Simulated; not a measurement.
SrHfO3 (Pm-3m) from a database of computed structures: an output whose functional has been blanked. The geometry is the r2SCAN minimum.

```
CELL_PARAMETERS angstrom
4.11806 0.00000 0.00000
0.00000 4.11806 0.00000
0.00000 0.00000 4.11806
ATOMIC_POSITIONS crystal
Sr 0.50000 0.50000 0.50000
Hf 0.00000 0.00000 0.00000
O 0.00000 0.50000 0.00000
O 0.00000 0.00000 0.50000
O 0.50000 0.00000 0.00000
```

```
scf.n_extra_bands = 10 over 54 filled bands (N_el = 54.0): the run solves 64 bands
Crystal: 5 atoms, lattice volume = 69.836 Å³
Basis set: ecut = 420 eV, 1357 PW (Γ)
Symmetry: 48 space group operations + 48 with time reversal
Magnetic group: BNS 221.93 (UNI 1595)
k-points: 20 of 216
SCF converged after 10 iterations
Free energy (F): -20996.161950 eV
Fermi energy:    10.952366 eV
--- Per-component energies (eV) ---
  E_band       = -122.550165
  E_kinetic    = 1195.440409
  E_local      = -8264.395916
  E_nonlocal   = -897.929996
  E_hartree    = 3641.992593
  E_xc         = -696.861810
  E_vxc        = -713.840360
  E_paw        = -10116.554423
  E_vpaw       = 1274.184016
  E_ewald      = -5857.860285
--- Stress (GPa, compression-positive) ---
        3.744312       0.000000       0.000000
        0.000000       3.744312       0.000000
        0.000000       0.000000       3.744312
  P = ⅓ Tr σ = 3.7443 GPa (37.443 kbar)
--- Band table (eV; the first three rows and the last of 20) ---
  k-point 0: bands = […, 9.9995, 9.9995, 10.5956, 10.5956, 10.8563, 10.8563, 10.8563, 10.8563, 14.6870, 14.6870, 14.6870, 14.6870, 14.9364, 14.9364, …]
  k-point 1: bands = […, 9.8114, 9.8114, 9.9621, 9.9621, 10.5948, 10.5948, 10.7857, 10.7857, 14.8645, 14.8645, 15.3259, 15.3259, 15.5137, 15.5137, …]
  k-point 2: bands = […, 9.2875, 9.2875, 9.4926, 9.4926, 10.4768, 10.4768, 10.7102, 10.7102, 15.1542, 15.1542, 16.6426, 16.6426, 16.8345, 16.8345, …]
  k-point 19: bands = […, 7.5080, 7.5080, 10.9344, 10.9344, 10.9524, 10.9524, 10.9524, 10.9524, 17.1345, 17.1345, 17.1960, 17.1960, 17.1960, 17.1960, …]
```

Levels at the listed points, from bands.tsv (eV from the Fermi energy, bands near the gap, counted from 0):
```tsv
# k_distance	band_44	band_45	band_46	band_47	band_48	band_49	band_50	band_51	band_52	band_53	band_54	band_55	band_56	band_57	band_58	band_59	band_60	band_61
# fermi_ev = 10.952366
# [0, 0, 0] at k_distance = 0.000000
# [0, 0.5, 0] at k_distance = 0.762882
# [0.5, 0.5, 0] at k_distance = 1.525763
# [0.5, 0.5, 0.5] at k_distance = 2.288645
# levels_relative_to = fermi_ev
0.000	-0.965	-0.965	-0.953	-0.953	-0.357	-0.357	-0.096	-0.096	-0.096	-0.096	3.735	3.735	3.735	3.735	3.984	3.984	4.661	4.661
0.763	-2.024	-2.024	-1.875	-1.875	-1.603	-1.603	-0.515	-0.515	-0.267	-0.267	4.375	4.375	6.511	6.511	6.516	6.516	6.653	6.653
1.526	-2.416	-2.416	-1.416	-1.416	-1.375	-1.375	-0.864	-0.864	-0.076	-0.076	6.444	6.444	6.608	6.608	6.751	6.751	7.057	7.057
2.289	-3.444	-3.444	-3.444	-3.444	-0.018	-0.018	0.000	0.000	0.000	0.000	6.182	6.182	6.244	6.244	6.244	6.244	8.113	8.113
```
In order the rows are Γ, X, M, R.

**Question.** Which functional gave these numbers?
A. r2SCAN+SOC
B. PBE+SOC
C. PBE
D. HSE06+SOC

**Answer.** B. PBE+SOC. There is no exchange loop, so no exact exchange. The compression on the r2SCAN cell fits PBE, which tends to larger cells. Each band holds one electron and the count is doubled, so the run is non-collinear with spin-orbit coupling. With PBE+SOC the valence top lies at R and the conduction bottom at Γ, 3.73 eV higher; the smallest vertical gap, at Γ, is 3.83 eV. Within one family of functionals the choice rests on the size of the gap and stress, not on a line of the log.

Wall time 24 s on 1 × NVIDIA H100 80GB HBM3 with 2 threads of AMD EPYC 7R13 Processor (Zen 3), with other jobs on the host, load about 0.8 per core; peak host memory 1.2 GiB.

No magnetic order and no zero-point or thermal motion.
